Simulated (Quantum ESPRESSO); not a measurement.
# NbRu (P1) in Quantum ESPRESSO: convergence with wavefunction cutoff

Aim: find how far wavefunction cutoff must go before the results for NbRu settle, at PBE. This setting moves, with any that are tied to it; all else stays.

Program: Quantum ESPRESSO 7.5. These are calculated values, not measurements. Logs are shortened: lines on timing, memory, paths and dates and some standing lists are left out, and cuts for length are marked.

## Step 1: The cell of the first run

The typed cell holds 2 atoms: a = 3.000 Å, b = 3.000 Å, c = 3.380 Å, α = 90.00°, β = 90.00°, γ = 90.00°.

The cell isn't the ideal one: atoms moved at random, drawn with an rms of 0.05 Å.

## Step 2: With wavefunction cutoff 24 Ry

Input file pw.in:

```
&CONTROL
  calculation = 'scf'
  prefix = 'pwscf'
  outdir = './tmp'
  pseudo_dir = './pseudo'
  tprnfor = .true.
  tstress = .true.
  disk_io = 'nowf'
/
&SYSTEM
  ibrav = 0
  nat = 2
  ntyp = 2
  ecutwfc = 24
  ecutrho = 440
  nbnd = 22
  occupations = 'smearing'
  smearing = 'mv'
  degauss = 0.00734986
/
&ELECTRONS
  conv_thr = 4d-10
  electron_maxstep = 120
  mixing_beta = 0.5
/
ATOMIC_SPECIES
Ru   101.0700 Ru_ONCV_PBE-1.0.oncvpsp.upf
Nb    92.9064 Nb.pbe-spn-kjpaw_psl.0.3.0.UPF
CELL_PARAMETERS angstrom
   3.0000000000    0.0000000000    0.0000000000
   0.0000000000    3.0000000000    0.0000000000
   0.0000000000    0.0000000000    3.3800000000
ATOMIC_POSITIONS crystal
Ru     0.4976110000    0.5116280000    0.5102590000
Nb    -0.0117890000   -0.0031510000   -0.0094310000
K_POINTS automatic
6 6 6 0 0 0
```

Potentials or basis: SSSP 1.3 efficiency PBE.

On the command line:

```sh
OMP_NUM_THREADS=1 pw.x -in pw.in > pw.out
```

It took 23 s on 1 thread of Intel Xeon Platinum 8259CL at 2.50GHz (Skylake/Cascade Lake), shared host; peak memory 0.16 GiB.

Results:

- Free energy: -7111.2453 eV
- Pressure: -59.4 GPa
- Largest force: 0.242 eV/Å
- Band gap on the k mesh: none (metal or under the smearing width)

## Step 3: With wavefunction cutoff 30 Ry

Edit pw.in of step 2 so:

```diff
@@ -13,3 +13,3 @@
   ntyp = 2
-  ecutwfc = 24
+  ecutwfc = 30
   ecutrho = 440
```

Potentials or basis: SSSP 1.3 efficiency PBE.

On the command line:

```sh
OMP_NUM_THREADS=1 pw.x -in pw.in > pw.out
```

It took 24 s on 1 thread of Intel Xeon Platinum 8259CL at 2.50GHz (Skylake/Cascade Lake), shared host; peak memory 0.17 GiB.

Results:

```
Free energy            : -7113.3177 eV
Pressure               : 5.5 GPa
Largest force          : 0.462 eV/Å
Band gap on the k mesh : none (metal or under the smearing width)
```

## Step 4: With wavefunction cutoff 36 Ry

Edit pw.in of step 3 so:

```diff
@@ -13,3 +13,3 @@
   ntyp = 2
-  ecutwfc = 30
+  ecutwfc = 36
   ecutrho = 440
```

On the command line:

```sh
OMP_NUM_THREADS=1 pw.x -in pw.in > pw.out
```

Wall time 35 s (1 thread of Intel Xeon Platinum 8259CL at 2.50GHz (Skylake/Cascade Lake), shared host); peak memory 0.17 GiB.

What came out:

- Free energy: -7113.4706 eV
- Pressure: 12.9 GPa
- Largest force: 0.449 eV/Å
- Band gap on the k mesh: none (metal or under the smearing width)

## Step 5: With wavefunction cutoff 42 Ry

Edit pw.in of step 4 so:

```diff
@@ -13,3 +13,3 @@
   ntyp = 2
-  ecutwfc = 36
+  ecutwfc = 42
   ecutrho = 440
```

On the command line:

```sh
OMP_NUM_THREADS=1 pw.x -in pw.in > pw.out
```

Run time: 44 s. Hardware: 1 thread of Intel Xeon Platinum 8259CL at 2.50GHz (Skylake/Cascade Lake), shared host; peak memory 0.18 GiB.

Results:

```
Free energy            : -7113.4911 eV
Pressure               : 13.1 GPa
Largest force          : 0.447 eV/Å
Band gap on the k mesh : none (metal or under the smearing width)
```

## Step 6: With wavefunction cutoff 48 Ry

Edit pw.in of step 5 so:

```diff
@@ -13,3 +13,3 @@
   ntyp = 2
-  ecutwfc = 42
+  ecutwfc = 48
   ecutrho = 440
```

Potentials or basis: SSSP 1.3 efficiency PBE.

On the command line:

```sh
OMP_NUM_THREADS=1 pw.x -in pw.in > pw.out
```

Run time: 40 s. Hardware: 1 thread of Intel Xeon Platinum 8259CL at 2.50GHz (Skylake/Cascade Lake), shared host; peak memory 0.19 GiB.

It converged, with:

```
Free energy            : -7113.5046 eV
Pressure               : 13.2 GPa
Largest force          : 0.447 eV/Å
Band gap on the k mesh : none (metal or under the smearing width)
```

## Step 7: With wavefunction cutoff 54 Ry

Edit pw.in of step 6 so:

```diff
@@ -13,3 +13,3 @@
   ntyp = 2
-  ecutwfc = 48
+  ecutwfc = 54
   ecutrho = 440
```

On the command line:

```sh
OMP_NUM_THREADS=1 pw.x -in pw.in > pw.out
```

Run time: 59 s. Hardware: 1 thread of Intel Xeon Platinum 8259CL at 2.50GHz (Skylake/Cascade Lake), shared host; peak memory 0.2 GiB.

Results (log left out):

```
Free energy            : -7113.5132 eV
Pressure               : 13.2 GPa
Largest force          : 0.447 eV/Å
Band gap on the k mesh : none (metal or under the smearing width)
```

## Step 8: With wavefunction cutoff 60 Ry

Edit pw.in of step 7 so:

```diff
@@ -13,4 +13,4 @@
   ntyp = 2
-  ecutwfc = 54
-  ecutrho = 440
+  ecutwfc = 60
+  ecutrho = 480
   nbnd = 22
```

On the command line:

```sh
OMP_NUM_THREADS=1 pw.x -in pw.in > pw.out
```

It took 62 s on 1 thread of Intel Xeon Platinum 8259CL at 2.50GHz (Skylake/Cascade Lake), shared host; peak memory 0.22 GiB.

The run converged. Its results:

```
Free energy            : -7113.5190 eV
Pressure               : 13.3 GPa
Largest force          : 0.445 eV/Å
Band gap on the k mesh : none (metal or under the smearing width)
```

## Step 9: With wavefunction cutoff 72 Ry

Edit pw.in of step 8 so:

```diff
@@ -13,4 +13,4 @@
   ntyp = 2
-  ecutwfc = 60
-  ecutrho = 480
+  ecutwfc = 72
+  ecutrho = 576
   nbnd = 22
```

Potentials or basis: SSSP 1.3 efficiency PBE.

On the command line:

```sh
OMP_NUM_THREADS=1 pw.x -in pw.in > pw.out
```

It took 70 s on 1 thread of Intel Xeon Platinum 8259CL at 2.50GHz (Skylake/Cascade Lake), shared host; peak memory 0.28 GiB.

Results (log left out):

```yaml
Free_energy: -7113.5249 eV
Pressure: 13.4 GPa
Largest_force: 0.445 eV/Å
Band_gap_on_the_k_mesh: none (metal or under the smearing width)
```

## Step 10: With wavefunction cutoff 90 Ry

Edit pw.in of step 9 so:

```diff
@@ -13,4 +13,4 @@
   ntyp = 2
-  ecutwfc = 72
-  ecutrho = 576
+  ecutwfc = 90
+  ecutrho = 720
   nbnd = 22
```

Potentials or basis: SSSP 1.3 efficiency PBE.

On the command line:

```sh
OMP_NUM_THREADS=1 pw.x -in pw.in > pw.out
```

pw.out:

```text
This program is part of the open-source Quantum ESPRESSO suite
     for quantum simulation of materials; please cite
         "P. Giannozzi et al., J. Phys.:Condens. Matter 21 395502 (2009);
         "P. Giannozzi et al., J. Phys.:Condens. Matter 29 465901 (2017);
         "P. Giannozzi et al., J. Chem. Phys. 152 154105 (2020);
     in publications or presentations arising from this work. More details at

     file Nb.pbe-spn-kjpaw_psl.0.3.0.UPF: wavefunction(s)  4S 4P renormalized

     G-vector sticks info
     --------------------
     sticks:   dense  smooth     PW     G-vecs:    dense   smooth      PW
     Sum        1861     933    277                67027    23643    3921

     Using Slab Decomposition

     bravais-lattice index     =            0
     lattice parameter (alat)  =       5.6692  a.u.
     unit-cell volume          =     205.2843 (a.u.)^3
     number of atoms/cell      =            2
     number of atomic types    =            2
     number of electrons       =        29.00
     number of Kohn-Sham states=           22
     kinetic-energy cutoff     =      90.0000  Ry
     charge density cutoff     =     720.0000  Ry
     scf convergence threshold =      4.0E-10
     mixing beta               =       0.5000
     number of iterations used =            8  plain     mixing
     Exchange-correlation= SLA  PW   PBX  PBC
                           (   1   4   3   4   0   0   0)

     celldm(1)=   5.669178  celldm(2)=   0.000000  celldm(3)=   0.000000
     celldm(4)=   0.000000  celldm(5)=   0.000000  celldm(6)=   0.000000

     crystal axes: (cart. coord. in units of alat)
               a(1) = (   1.000000   0.000000   0.000000 )
               a(2) = (   0.000000   1.000000   0.000000 )
               a(3) = (   0.000000   0.000000   1.126667 )

     reciprocal axes: (cart. coord. in units 2 pi/alat)
               b(1) = (  1.000000  0.000000  0.000000 )
               b(2) = (  0.000000  1.000000  0.000000 )
               b(3) = (  0.000000  0.000000  0.887574 )

     PseudoPot. # 1 for Ru read from file:
     Ru_ONCV_PBE-1.0.oncvpsp.upf
     Pseudo is Norm-conserving, Zval = 16.0
     Generated using ONCVPSP code by D. R. Hamann
     Using radial grid of 1458 points,  6 beta functions with:
                l(1) =   0
                l(2) =   0
                l(3) =   1
                l(4) =   1
                l(5) =   2
                l(6) =   2

     PseudoPot. # 2 for Nb read from file:
     Nb.pbe-spn-kjpaw_psl.0.3.0.UPF
     Pseudo is Projector augmented-wave + core cor, Zval = 13.0
     Generated using "atomic" code by A. Dal Corso  v.5.0.99 svn rev. 10869
     Shape of augmentation charge: PSQ
     Using radial grid of 1227 points,  6 beta functions with:
                l(1) =   0
                l(2) =   0
                l(3) =   1
                l(4) =   1
                l(5) =   2
                l(6) =   2
     Q(r) pseudized with 0 coefficients

     atomic species   valence    mass     pseudopotential
     Ru               16.00   101.07000     Ru( 1.00)
     Nb               13.00    92.90640     Nb( 1.00)

     No symmetry found

   Cartesian axes

     site n.     atom                  positions (alat units)
         1        Ru     tau(   1) = (   0.4976110   0.5116280   0.5748918  )
         2        Nb     tau(   2) = (  -0.0117890  -0.0031510  -0.0106256  )

     number of k points=   112  Marzari-Vanderbilt smearing, width (Ry)=  0.0073

     Number of k-points >= 100: set verbosity='high' to print them.

     Dense  grid:    67027 G-vectors     FFT dimensions: (  50,  50,  60)

     Smooth grid:    23643 G-vectors     FFT dimensions: (  36,  36,  40)

     Initial potential from superposition of free atoms

     starting charge      28.9973, renormalised to      29.0000
     Starting wfcs are   20 randomized atomic wfcs +    2 random wfcs

     Self-consistent Calculation

     iteration #  1     ecut=    90.00 Ry     beta= 0.50
     Davidson diagonalization with overlap
     ethr =  1.00E-02,  avg # of iterations =  3.2

     total energy              =    -522.24989948 Ry
     estimated scf accuracy    <       1.14749962 Ry

     iteration #  2     ecut=    90.00 Ry     beta= 0.50
     Davidson diagonalization with overlap
     ethr =  3.96E-03,  avg # of iterations =  2.1

     total energy              =    -521.86455343 Ry
     estimated scf accuracy    <       8.37757822 Ry

     iteration #  3     ecut=    90.00 Ry     beta= 0.50
     Davidson diagonalization with overlap
     ethr =  3.96E-03,  avg # of iterations =  2.0

     total energy              =    -522.82082734 Ry
     estimated scf accuracy    <       0.06538752 Ry

     iteration #  4     ecut=    90.00 Ry     beta= 0.50
     Davidson diagonalization with overlap
     ethr =  2.25E-04,  avg # of iterations =  2.3

     total energy              =    -522.83300090 Ry
     estimated scf accuracy    <       0.00573146 Ry

     iteration #  5     ecut=    90.00 Ry     beta= 0.50
     Davidson diagonalization with overlap
     ethr =  1.98E-05,  avg # of iterations =  2.7

     total energy              =    -522.83454431 Ry
     estimated scf accuracy    <       0.00156212 Ry

     iteration #  6     ecut=    90.00 Ry     beta= 0.50
     Davidson diagonalization with overlap
     ethr =  5.39E-06,  avg # of iterations =  1.3

     total energy              =    -522.83460008 Ry
     estimated scf accuracy    <       0.00012415 Ry

     iteration #  7     ecut=    90.00 Ry     beta= 0.50
     Davidson diagonalization with overlap
     ethr =  4.28E-07,  avg # of iterations =  2.5

     total energy              =    -522.83462407 Ry
     estimated scf accuracy    <       0.00000968 Ry

     iteration #  8     ecut=    90.00 Ry     beta= 0.50
     Davidson diagonalization with overlap
     ethr =  3.34E-08,  avg # of iterations =  1.6

     total energy              =    -522.83462529 Ry
     estimated scf accuracy    <       0.00000031 Ry

     iteration #  9     ecut=    90.00 Ry     beta= 0.50
     Davidson diagonalization with overlap
     ethr =  1.08E-09,  avg # of iterations =  3.7

     total energy              =    -522.83462538 Ry
     estimated scf accuracy    <       0.00000009 Ry

     iteration # 10     ecut=    90.00 Ry     beta= 0.50
     Davidson diagonalization with overlap
     ethr =  3.04E-10,  avg # of iterations =  2.0

     total energy              =    -522.83462540 Ry
     estimated scf accuracy    <       0.00000001 Ry

     iteration # 11     ecut=    90.00 Ry     beta= 0.50
     Davidson diagonalization with overlap
     ethr =  4.67E-11,  avg # of iterations =  2.0

     End of self-consistent calculation

     Number of k-points >= 100: set verbosity='high' to print the bands.

     the Fermi energy is    22.0143 ev

!    total energy              =    -522.83462540 Ry
     estimated scf accuracy    <          1.0E-10 Ry
     smearing contrib. (-TS)   =      -0.00020742 Ry
     internal energy E=F+TS    =    -522.83441799 Ry

     The total energy is F=E-TS. E is the sum of the following terms:
     one-electron contribution =     -49.14880187 Ry
     hartree contribution      =      44.45564445 Ry
     xc contribution           =     -48.86047035 Ry
     ewald contribution        =    -260.78760900 Ry
     one-center paw contrib.   =    -208.49318121 Ry

     convergence has been achieved in  11 iterations

     Forces acting on atoms (cartesian axes, Ry/au):

     atom    1 type  1   force =    -0.00573130   -0.00889866   -0.01371102
     atom    2 type  2   force =     0.00573130    0.00889866    0.01371102

     Total force =     0.024496     Total SCF correction =     0.000005

     Computing stress (Cartesian axis) and pressure

          total   stress  (Ry/bohr**3)                   (kbar)     P=      134.31
   0.00096981   0.00000449  -0.00000893          142.66        0.66       -1.31
   0.00000449   0.00095830  -0.00001734            0.66      140.97       -2.55
  -0.00000893  -0.00001734   0.00081093           -1.31       -2.55      119.29

=------------------------------------------------------------------------------=
   JOB DONE.
=------------------------------------------------------------------------------=
```

Wall time 1.9 min (1 thread of Intel Xeon Platinum 8259CL at 2.50GHz (Skylake/Cascade Lake), shared host); peak memory 0.38 GiB.

Results:

```yaml
Free_energy: -7113.5275 eV
Pressure: 13.4 GPa
Largest_force: 0.445 eV/Å
Band_gap_on_the_k_mesh: none (metal or under the smearing width)
```

## Step 11: The series at a glance

| wavefunction cutoff | energy less the tightest run, at zero smearing (meV/atom) | pressure (GPa) | largest force (eV/Å) | SCF cycles | CPU time (s) | peak memory (GiB) |
| --- | --- | --- | --- | --- | --- | --- |
| 24 Ry | 1141.10 | -59.36 | 0.242 | 11 | 23 | 0.16 |
| 30 Ry | 104.87 | 5.52 | 0.462 | 11 | 24 | 0.17 |
| 36 Ry | 28.41 | 12.89 | 0.449 | 11 | 35 | 0.17 |
| 42 Ry | 18.18 | 13.09 | 0.447 | 11 | 44 | 0.18 |
| 48 Ry | 11.41 | 13.19 | 0.447 | 11 | 39 | 0.19 |
| 54 Ry | 7.12 | 13.24 | 0.447 | 11 | 59 | 0.2 |
| 60 Ry | 4.25 | 13.28 | 0.445 | 11 | 61 | 0.22 |
| 72 Ry | 1.26 | 13.39 | 0.445 | 11 | 70 | 0.28 |
| 90 Ry | 0.00 | 13.43 | 0.445 | 11 | 110 | 0.38 |

Against the tightest run, the pressure stays within 0.1 GPa from 72 Ry on; the largest force stays within 0.005 eV/Å from 36 Ry on. Not settled before the last step: the energy (to 1 meV/atom). The tightest run that finished is the yardstick and may itself not be fully converged.
